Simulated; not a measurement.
Space group Pm-3m (No. 221). a = 4.044 Å, b = 4.044 Å, c = 4.044 Å, α = 90.00°, β = 90.00°, γ = 90.00°
| atom | site | symmetry | x | y | z |
| --- | --- | --- | --- | --- | --- |
| Sr | 1b | m-3m | 0.5000 | 0.5000 | 0.5000 |
| Cd | 1a | m-3m | 0.0000 | 0.0000 | 0.0000 |

Equation of state of this SrCd structure (not necessarily the ground state), with shape and atoms relaxed at each volume where symmetry leaves them free. It has no gap at any of these volumes. Computed with DFT r2SCAN, scalar-relativistic, plane waves, PAW.

Settings: cutoff 500 eV, Γ-centred mesh 10×10×10 on the computed 2-atom cell, Gaussian smearing of 0.10 eV; no spin polarisation.

```csv
V (Å³/atom),E − E(largest V) (meV/atom),P (GPa)
29.102,26.05,4.43
30.094,3.17,3.06
31.086,-11.99,1.89
32.078,-20.55,0.88
33.070,-23.37,0.02
34.062,-21.14,-0.73
35.054,-14.54,-1.38
36.377,0.00,-2.10
```

**Question.** Fit a third-order Birch–Murnaghan equation to E(V).

**Answer.** V0 = 33.10 Å³/atom, B0 = 27 GPa, B0' = 3.7.

Wall times with 2 atoms in the input, where recorded: r2SCAN single point (7 runs), 7.2 to 9.6 s each on one thread of Arm Neoverse V2; r2SCAN cell relaxation, 39 s on one thread of Arm Neoverse V1. Each time covers all that its run computed. The hosts were shared, so the times are rough. The program was a development build.
